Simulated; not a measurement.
The calculation used DFT PBE, scalar-relativistic, plane waves, PAW.

Plane waves to 420 eV, a k mesh through Γ of 6×6×8 on the computed 8-atom cell and Gaussian smearing (0.02 eV); no spin polarisation.

Structure with the computed forces (eV/Å) in the last three columns:

```xyz
8
Lattice="9.2935 0.0000 0.0000 -4.6468 8.0484 0.0000 0.0000 0.0000 3.2553" Properties=species:S:1:pos:R:3:forces:R:3 pbc="T T T" pressure_GPa=10.68
In    4.6468    2.6828    0.8138    0.0000    0.0000    0.0000
In    0.0000    5.3656    2.4415    0.0000    0.0000    0.0000
Cl    6.1941    1.7894    2.4415    2.1390   -1.2350    0.0000
Cl    3.0994    1.7894    2.4415   -2.1390   -1.2350    0.0000
Cl    4.6468    4.4696    2.4415    0.0000    2.4700    0.0000
Cl   -1.5474    6.2590    0.8138   -2.1390    1.2350    0.0000
Cl    1.5474    6.2590    0.8138    2.1390    1.2350    0.0000
Cl    0.0000    3.5789    0.8138    0.0000   -2.4700    0.0000
```

Stress tensor (GPa, compression positive):

```
 9.21  0.00  0.00
 0.00  9.21  0.00
 0.00  0.00 13.62
```

The cell holds chains, and where no dispersion correction was added their binding is poorly described.

Timing: the PBE single point behind this (8 atoms in its input) needed 16 s on one thread (processor not recorded). The program was a development build.
